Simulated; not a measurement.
The system is NiS.

```xyz
4
Lattice="3.4250 0.0000 0.0000 -1.7125 2.9661 0.0000 0.0000 0.0000 5.3400" Properties=species:S:1:pos:R:3 pbc="T T T"
Ni    0.0000    0.0000    2.6700
Ni    0.0000    0.0000    0.0000
S     1.7125    0.9887    4.0050
S     0.0000    1.9774    1.3350
```

Base run:

- Program: an electronic-structure code
- Functional: PBEsol
- Potentials or basis: built-in PAW
- Cutoff: 420 eV (not typed: the program's choice for these potentials)
- k mesh: 9 × 9 × 5
- Occupations: fermi-dirac, width 0.05 eV
- Spin: collinear spin, ferromagnetic start
- Starting moments: [1.0, 1.0, 0.0, 0.0] μB

Its results: pressure -8.5 GPa; net moment 0.00 μB per cell.

**Question.** The run is repeated on the same cell with these changes: hubbard terms from none to Ni d U = 2 eV; hubbard projectors from none to ortho-atomic (the default). What comes out?

**Answer.** Pressure -3.1 GPa; net moment 0.00 μB per cell; site moments Ni +0.93, -0.93; S +0.00 μB.

Caveats: the PAW data sets come from PBE, with cores solved anew for the run's functional, which leaves a small shift of forces and pressure; the starting moments weren't kept; the magnetic or orbital state may not be the lowest (some runs).

Wall-clock times with 4 atoms in the input: PBEsol band structure, 16 s; PBEsol+U band structure, 57 s. They ran on 2 threads of Arm Neoverse V1. Launch command: `dft run input.yaml --threads 2 --pin off --max-ram 5632MiB --backend cpu --events-out ev --progress --plain --runs-dir out`. Each time covers all that its run computed. The hosts were shared, and the program was a development build.
